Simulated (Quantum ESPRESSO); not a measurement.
# BiSe under changes of volume

One of the cells (26.865 Å³/atom); the others are scaled copies at fixed shape and fractional positions:

```
CELL_PARAMETERS angstrom
0.00000 2.99500 2.99500
2.99500 0.00000 2.99500
2.99500 2.99500 0.00000
ATOMIC_POSITIONS crystal
Bi 0.00000 0.00000 0.00000
Se 0.50000 0.50000 0.50000
```

Measurements of this composition are mostly on another form, of space group No. 164.

| Property | Result |
| --- | --- |
| Program | Quantum ESPRESSO 7.5 |
| Functional | LDA |
| Potentials or basis | PseudoDojo 0.4.1 SR LDA standard |
| Cutoff | 1170 eV |
| Density cutoff | 4680 eV |
| k mesh | 8 × 8 × 8 |
| Occupations | fermi-dirac, width 0.05 eV |
| Spin | no spin polarisation |

```tsv
volume (Å³/atom)	energy over the lowest point (meV/atom)	pressure (GPa)
25.253	?	?
25.791	19.46	4.3
26.328	7.79	2.6
26.865	1.48	1.1
27.403	0.00	-0.3
27.940	2.86	-1.5
28.477	9.63	-2.6
```

**Question.** What does the run at 25.253 Å³/atom give?

**Answer.** Energy over the lowest point 37.07 meV/atom; pressure 6.2 GPa.

Worked out: A Birch-Murnaghan fit of order 3 (a polynomial in V^(-2/3)) to the other rows has its minimum at 27.31 Å³/atom with B0 = V·E''(V) = 67 GPa and B' = 4.4. It gives 37.14 meV/atom at 25.253 Å³/atom, against the run's 37.07, and -dE/dV = 6.2 GPa, against 6.2.

Energies are extrapolated to zero smearing.

Cost: 7 timed runs behind this (LDA single point; inputs of 2 atoms) took 10 to 11 s of wall time each (median 11 s), on 2 MPI ranks of AMD EPYC 9R45 (Zen 5). Launch command: `OMP_NUM_THREADS=1 mpirun -n 2 pw.x -nk 2 -in pw.in > pw.out`. The hosts were shared with other jobs.
